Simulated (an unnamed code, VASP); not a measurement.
# Cross-check of CaO (Lime) between VASP and the unnamed code, part 2 of 2

Aim: how closely do two programs agree when they are given the same cell, functional and k mesh? The cell is taken from a series of runs on this material, whose earlier steps may have relaxed, scaled, displaced or heated it; both programs get it as it stands.

VASP 6.6.1 and the unnamed code.

So far: The structure; the unnamed code: elastic constants, r2SCAN.

## Step 3: VASP: elastic constants, r2SCAN

Level of this step: r2SCAN; plane waves and PAW (Ca_sv, O) (VASP).

The same cell, functional, mesh and smearing now go to VASP, with its own data sets.

Lines of VASP's logs that name or quote its potential files are left out.

Contents of INCAR:

```
SYSTEM = CaO
PREC = Accurate
ENCUT = 660
EDIFF = 1E-08
NELM = 120
ISMEAR = 0
SIGMA = 0.02
LREAL = .FALSE.
ALGO = Normal
METAGGA = R2SCAN
LASPH = .TRUE.
NBANDS = 14
LORBIT = 11
LWAVE = .FALSE.
LCHARG = .FALSE.
ISIF = 3
IBRION = 6
NFREE = 2
POTIM = 0.015
NSW = 1
GGA_COMPAT = .FALSE.
EFERMI = MIDGAP
LMIXTAU = .TRUE.
KPAR = 2
```

Contents of POSCAR:

```
CaO
1.0
    0.0000000000      2.3974452296      2.3974452296
    2.3974452296      0.0000000000      2.3974452296
    2.3974452296      2.3974452296      0.0000000000
Ca O
1 1
Direct
    0.0000000000      0.0000000000      0.0000000000
    0.5000000000      0.5000000000      0.5000000000
```

Contents of KPOINTS:

```
Automatic mesh
0
Gamma
8 8 8
0 0 0
```

PAW data sets: Ca_sv and O (PBE family, release 64).

Run with:

```console
$ mpirun -np 2 vasp_std
```

Numbers of over 12 decimals in the logs are rounded to 6 here.

Output:

```text
[banner, memory and clock lines left out]
running    2 mpi-ranks, on    1 nodes
 distrk:  each k-point on    1 cores,    2 groups
 distr:  one band on    1 cores,    1 groups

 POSCAR found type information on POSCAR CaO
 POSCAR found :  2 types and       2 ions
|                                                                             |
|               ----> ADVICE to this user running VASP <----                  |
|                                                                             |
|     You enforced a specific xc type in the INCAR file but a different       |
|     [... a line on the potential file left out ...]
|     I HOPE YOU KNOW WHAT YOU ARE DOING!                                     |
|                                                                             |

 LDA part: xc-table for (None), standard interpolation
 POSCAR, INCAR and KPOINTS ok, starting setup
 FFT: planning ... GRIDC
 FFT: planning ... GRID_SOFT
 FFT: planning ... GRID
 WAVECAR not read
 entering main loop
       N       E                     dE             d eps       ncg     rms          rms(c)
DAV:   1     0.136282569455E+03    0.13628E+03   -0.99634E+03   812   0.144E+03
DAV:   2    -0.185192295136E+02   -0.15480E+03   -0.14465E+03   974   0.341E+02
DAV:   3    -0.250679780010E+02   -0.65487E+01   -0.65011E+01   966   0.739E+01
DAV:   4    -0.252805578307E+02   -0.21258E+00   -0.21221E+00  1170   0.111E+01
DAV:   5    -0.252836233396E+02   -0.30655E-02   -0.30627E-02   976   0.126E+00    0.767E+00
DAV:   6    -0.195016496198E+02    0.57820E+01   -0.44278E+00  1040   0.266E+01    0.276E+00
DAV:   7    -0.195694736390E+02   -0.67824E-01   -0.13040E+00  1016   0.108E+01    0.231E+00
DAV:   8    -0.202526481678E+02   -0.68317E+00   -0.12515E+00  1016   0.127E+01    0.200E+00
DAV:   9    -0.193748082618E+02    0.87784E+00   -0.65115E-01  1130   0.944E+00    0.285E-01
DAV:  10    -0.194573943900E+02   -0.82586E-01   -0.67749E-02   856   0.312E+00    0.120E-01
DAV:  11    -0.194577544440E+02   -0.36005E-03   -0.15591E-03  1098   0.368E-01    0.115E-01
DAV:  12    -0.194581857787E+02   -0.43133E-03   -0.59158E-04   836   0.262E-01    0.962E-02
DAV:  13    -0.194562270533E+02    0.19587E-02   -0.57262E-03   812   0.871E-01    0.213E-01
DAV:  14    -0.194587723625E+02   -0.25453E-02   -0.18240E-03   812   0.504E-01    0.198E-01
[...]
DAV:  19    -0.194585735050E+02   -0.77665E-05   -0.63430E-06   836   0.283E-02    0.103E-03
DAV:  20    -0.194585748055E+02   -0.13006E-05   -0.36152E-07   910   0.787E-03    0.660E-04
DAV:  21    -0.194585747808E+02    0.24723E-07   -0.75043E-08   932   0.318E-03    0.848E-04
DAV:  22    -0.194585746772E+02    0.10358E-06   -0.12791E-08   646   0.152E-03    0.214E-04
DAV:  23    -0.194585745752E+02    0.10204E-06   -0.21090E-09   430   0.561E-04    0.836E-05
DAV:  24    -0.194585745967E+02   -0.21504E-07   -0.42739E-10   412   0.237E-04    0.306E-05
DAV:  25    -0.194585746079E+02   -0.11239E-07   -0.10197E-10   424   0.914E-05    0.140E-05
DAV:  26    -0.194585746055E+02    0.24722E-08   -0.50519E-11   412   0.593E-05
   1 F= -.19458575E+02 E0= -.19458575E+02  d E =0.000000E+00
[... from here on, the cycles between the ionic steps are left out ...]
  11 F= -.19457056E+02 E0= -.19457056E+02  d E =0.000000E+00
  12 F= -.19457056E+02 E0= -.19457056E+02  d E =0.000000E+00
  13 F= -.19457056E+02 E0= -.19457056E+02  d E =0.000000E+00
  14 F= -.19458173E+02 E0= -.19458173E+02  d E =0.000000E+00
  15 F= -.19458173E+02 E0= -.19458173E+02  d E =0.000000E+00
  16 F= -.19458170E+02 E0= -.19458170E+02  d E =0.000000E+00
 Finite differences progress:
  Degree of freedom:   8/  8
  Displacement:        1/  2
  Total:              15/ 16
 bond charge predicted
       N       E                     dE             d eps       ncg     rms          rms(c)
DAV:   1    -0.194638540326E+02   -0.56838E-02   -0.40509E+00  1652   0.131E+01    0.221E-01
DAV:   2    -0.194606091481E+02    0.32449E-02   -0.32991E-02  1904   0.164E+00    0.118E-01
DAV:   3    -0.194577685004E+02    0.28406E-02   -0.29046E-03  1680   0.697E-01    0.383E-02
DAV:   4    -0.194572984600E+02    0.47004E-03   -0.34557E-03  1664   0.728E-01    0.386E-02
DAV:   5    -0.194581636114E+02   -0.86515E-03   -0.91622E-04  1676   0.385E-01    0.172E-02
DAV:   6    -0.194579356545E+02    0.22796E-03   -0.28327E-04  1652   0.220E-01    0.154E-02
DAV:   7    -0.194581658531E+02   -0.23020E-03   -0.73539E-05  1676   0.110E-01    0.195E-03
DAV:   8    -0.194581670194E+02   -0.11663E-05   -0.17236E-05  1790   0.495E-02    0.131E-03
DAV:   9    -0.194581701347E+02   -0.31153E-05   -0.31415E-06  1740   0.189E-02    0.862E-04
DAV:  10    -0.194581702056E+02   -0.70917E-07   -0.12417E-07  2228   0.327E-03    0.252E-04
DAV:  11    -0.194581702582E+02   -0.52616E-07   -0.66496E-09  1266   0.108E-03    0.152E-04
DAV:  12    -0.194581702275E+02    0.30668E-07   -0.42427E-09  1216   0.860E-04    0.343E-05
DAV:  13    -0.194581702496E+02   -0.22041E-07   -0.74921E-10   856   0.301E-04    0.134E-05
DAV:  14    -0.194581702491E+02    0.50454E-09   -0.14159E-10   856   0.116E-04
  17 F= -.19458170E+02 E0= -.19458170E+02  d E =0.000000E+00
 Finite differences progress:
  Degree of freedom:   8/  8
  Displacement:        2/  2
  Total:              16/ 16
```

From OUTCAR (step 3):

```text
ion  position               nearest neighbor table
   1  0.000  0.000  0.000-   2 2.40   2 2.40   2 2.40   2 2.40   2 2.40   2 2.40
   2  0.500  0.500  0.500-   1 2.40   1 2.40   1 2.40   1 2.40   1 2.40   1 2.40

  LATTYP: Found a face centered cubic cell.
 ALAT       =     4.7948904592

 Subroutine GETGRP returns: Found 48 space group operations
 (whereof 48 operations were pure point group operations)

The static configuration has the point symmetry O_h .

 Found     29 irreducible k-points:

   k-points           NKPTS =     29   k-points in BZ     NKDIM =     29   number of bands    NBANDS=     14

   dimension x,y,z NGX =    28 NGY =   28 NGZ =   28
   dimension x,y,z NGXF=    56 NGYF=   56 NGZF=   56

   ENCUT  =  660.0 eV  48.51 Ry    6.96 a.u.   7.10  7.10  7.10*2*pi/ulx,y,z

   NELECT =      16.0000    total number of electrons

 k-points in reciprocal lattice and weights: Automatic mesh
   0.00000000  0.00000000  0.00000000       0.002
   0.12500000  0.00000000  0.00000000       0.016
   0.25000000  0.00000000  0.00000000       0.016
   0.37500000  0.00000000  0.00000000       0.016
   0.50000000  0.00000000  0.00000000       0.008
   0.12500000  0.12500000  0.00000000       0.012
   0.25000000  0.12500000  0.00000000       0.047
   0.37500000  0.12500000  0.00000000       0.047
   0.50000000  0.12500000  0.00000000       0.047
[...]
-0.37500000  0.50000000  0.12500000       0.023
  -0.25000000  0.50000000  0.25000000       0.012

 average (electrostatic) potential at core
       1 -47.7948       2 -73.7904

 E-fermi :   4.1470

 k-point     1 :       0.0000    0.0000    0.0000
  band No.  band energies     occupation
    ...
      4     -16.8579      2.00000
      5     -14.4337      2.00000
      6       2.0522      2.00000
      7       2.0522      2.00000
      8       2.0522      2.00000
      9       7.5423      0.00000
     10       8.9261      0.00000
     11       8.9271      0.00000
     12       8.9271      0.00000
     13      10.5338      0.00000
    ...

 k-point     2 :       0.1250    0.0000    0.0000
  band No.  band energies     occupation
    ...
      4     -16.8655      2.00000
      5     -14.1754      2.00000
      6       1.5360      2.00000
      7       1.8425      2.00000
      8       1.8431      2.00000
      9       8.2236      0.00000
     10       8.8818      0.00000
     11       9.1999      0.00000
     12       9.2000      0.00000
     13      10.9114      0.00000
    ...

 k-point     3 :       0.2500    0.0000    0.0000
  band No.  band energies     occupation
    ...
      4     -16.8838      2.00000
      5     -13.6788      2.00000
      6       0.5432      2.00000
      7       1.3897      2.00000
      8       1.3900      2.00000
      9       8.9558      0.00000
     10       9.7033      0.00000
     11       9.9180      0.00000
     12       9.9180      0.00000
     13      11.8236      0.00000
    ...

  Total        0.1635891      0.1567436      0.1567436     -0.0000000      0.0000000      0.0000000
  in kB        9.5101810      9.1122208      9.1122208     -0.0000000      0.0000000      0.0000000
  external PRESSURE =       9.2448742 kB  Pullay stress =       0.0000000 kB

  energy-cutoff  :      660.00
  volume of cell :       27.56
      direct lattice vectors                 reciprocal lattice vectors
     0.000000000  2.397445230  2.397445230    -0.208555338  0.208555338  0.208555338
     2.397445230  0.000000000  2.397445230     0.208555338 -0.208555338  0.208555338
     2.397445230  2.397445230  0.000000000     0.208555338  0.208555338 -0.208555338

 POSITION                                       TOTAL-FORCE (eV/Angst)
 -----------------------------------------------------------------------------------
      0.00000      0.00000      0.00000        -0.055589      0.000000      0.000000
      2.38245      2.39745      2.39745         0.055589      0.000000      0.000000
 -----------------------------------------------------------------------------------
    total drift:                               -0.002656      0.000000      0.000000

  FREE ENERGIE OF THE ION-ELECTRON SYSTEM (eV)
  ---------------------------------------------------
  free  energy   TOTEN  =       -19.4581702491 eV

  energy  without entropy=      -19.4581702491  energy(sigma->0) =      -19.45817025

  SYMMETRIZED ELASTIC MODULI (kBar)
 Direction    XX          YY          ZZ          XY          YZ          ZX
 --------------------------------------------------------------------------------
 XX        2437.3683    588.7607    588.7607     -0.0000     -0.0000      0.0000
 YY         588.7607   2437.3683    588.7607     -0.0000      0.0000      0.0000
 ZZ         588.7607    588.7607   2437.3683     -0.0000     -0.0000     -0.0000
 XY          -0.0000     -0.0000     -0.0000    787.4852     -0.0000      0.0000
 YZ          -0.0000      0.0000     -0.0000     -0.0000    787.4852     -0.0000
 ZX           0.0000      0.0000     -0.0000      0.0000     -0.0000    787.4852
 --------------------------------------------------------------------------------

 Eigenvectors and eigenvalues of the dynamical matrix
 ----------------------------------------------------

   1 f  =    8.894109 THz    55.883337 2PiTHz  296.675555 cm-1    36.783064 meV
             X         Y         Z           dx          dy          dz
      0.000000  0.000000  0.000000     0.000000    0.533293    0.000000
      2.397445  2.397445  2.397445     0.000000   -0.845930    0.000000

   2 f  =    8.894109 THz    55.883337 2PiTHz  296.675555 cm-1    36.783064 meV
             X         Y         Z           dx          dy          dz
      0.000000  0.000000  0.000000    -0.533293    0.000000    0.000000
      2.397445  2.397445  2.397445     0.845930    0.000000    0.000000

   3 f  =    8.894109 THz    55.883337 2PiTHz  296.675555 cm-1    36.783064 meV
             X         Y         Z           dx          dy          dz
      0.000000  0.000000  0.000000     0.000000    0.000000   -0.533293
      2.397445  2.397445  2.397445     0.000000    0.000000    0.845930

   4 f/i=    0.009018 THz     0.056663 2PiTHz    0.300814 cm-1     0.037296 meV
             X         Y         Z           dx          dy          dz
      0.000000  0.000000  0.000000     0.845930    0.000000    0.000000
      2.397445  2.397445  2.397445     0.533293    0.000000    0.000000

   5 f/i=    0.009018 THz     0.056663 2PiTHz    0.300814 cm-1     0.037296 meV
             X         Y         Z           dx          dy          dz
      0.000000  0.000000  0.000000     0.000000   -0.845930    0.000000
      2.397445  2.397445  2.397445     0.000000   -0.533293    0.000000

   6 f/i=    0.009018 THz     0.056663 2PiTHz    0.300814 cm-1     0.037296 meV
             X         Y         Z           dx          dy          dz
      0.000000  0.000000  0.000000     0.000000    0.000000    0.845930
      2.397445  2.397445  2.397445     0.000000    0.000000    0.533293

 ELASTIC MODULI CONTR FROM IONIC RELAXATION (kBar)
 Direction    XX          YY          ZZ          XY          YZ          ZX
 --------------------------------------------------------------------------------
 XX           0.0000      0.0000      0.0000      0.0000      0.0000      0.0000
 YY           0.0000      0.0000      0.0000      0.0000      0.0000      0.0000
 ZZ           0.0000      0.0000      0.0000      0.0000      0.0000      0.0000
 XY           0.0000      0.0000      0.0000      0.0000      0.0000      0.0000
 YZ           0.0000      0.0000      0.0000      0.0000      0.0000      0.0000
 ZX           0.0000      0.0000      0.0000      0.0000      0.0000      0.0000
 --------------------------------------------------------------------------------

 TOTAL ELASTIC MODULI (kBar)
 Direction    XX          YY          ZZ          XY          YZ          ZX
 --------------------------------------------------------------------------------
 XX        2437.3683    588.7607    588.7607     -0.0000     -0.0000      0.0000
 YY         588.7607   2437.3683    588.7607     -0.0000      0.0000      0.0000
 ZZ         588.7607    588.7607   2437.3683     -0.0000     -0.0000     -0.0000
 XY          -0.0000     -0.0000     -0.0000    787.4852     -0.0000      0.0000
 YZ          -0.0000      0.0000     -0.0000     -0.0000    787.4852     -0.0000
 ZX           0.0000      0.0000     -0.0000      0.0000     -0.0000    787.4852
 --------------------------------------------------------------------------------

 total charge
# of ion       s       p       d       tot
------------------------------------------
    1        2.037   5.884   0.283   8.205
    2        1.549   3.486   0.000   5.036
--------------------------------------------------
tot          3.587   9.370   0.283  13.240

[... 3 further parts left out ...]
```

CONTCAR:

```
CaO
   1.00000000000000
     0.0000000000000000    2.3974452296000002    2.3974452296000002
     2.3974452296000002    0.0000000000000000    2.3974452296000002
     2.3974452296000002    2.3974452296000002    0.0000000000000000
  Ca              O
     1     1
Direct
     0.0000000000000000    0.0000000000000000    0.0000000000000000
     0.5031283300687754    0.4968716699312245    0.4968716699312246
```

The last energy, forces, stress and levels in OUTCAR belong to the last displaced cell, not to the cell of POSCAR.

Levels, forces or a CONTCAR printed for this step are those of its last displaced cell, not of the structure at rest.

## Step 4: Side by side

Known differences besides the potentials themselves: VASP keeps PBE cores, the unnamed code makes them for the functional; the cutoff is 500 eV in the unnamed code and 660 eV in VASP; in our runs with r2SCAN, forces from VASP's data set Ca_sv part from the unnamed code's all-electron ones, so neither program is the reference here; VASP takes each elastic constant from one size of strain, the unnamed code from those that its log lists. Total energies have different zeros and are not compared.

Both answers:

| quantity | unnamed code | VASP | difference |
| --- | --- | --- | --- |
| C11 (GPa) | 231.6 | 243.7 | -5.00 % |
| C22 (GPa) | 231.6 | 243.7 | -5.00 % |
| C33 (GPa) | 231.6 | 243.7 | -5.00 % |
| C12 (GPa) | 59.6 | 58.9 | +1.21 % |
| C13 (GPa) | 59.6 | 58.9 | +1.21 % |
| C23 (GPa) | 59.6 | 58.9 | +1.21 % |
| C44 (GPa) | 79.3 | 78.8 | +0.75 % |
| C55 (GPa) | 79.3 | 78.8 | +0.75 % |
| C66 (GPa) | 79.3 | 78.8 | +0.75 % |

## Step 5: Results

```json
{
  "difference in C11 (elastic constants, r2SCAN)": "-5.0 %"
}
```

What this shows: The difference in C11 is -5.0 % (elastic constants, r2SCAN), at about the 5 % picked in this series as the mark of a large difference. Such differences can come from data sets, numerical settings and the points named under the comparisons, not from the functional's error against experiment.

[Lines on the potential files, build, host, timing and source positions are cut from VASP's logs without a mark.]

[Logs are printed without paths, hosts, clocks, repeated set-up lines and the standing remarks that a program may print on its own settings, such as how far it seeks lower states.]

[Hosts, paths, dates, database ids (printed as entryN), source tags and the programs' standing remarks are cut or masked in the printed files.]

[VASP runs that did not converge can be left out without a line of their own.]
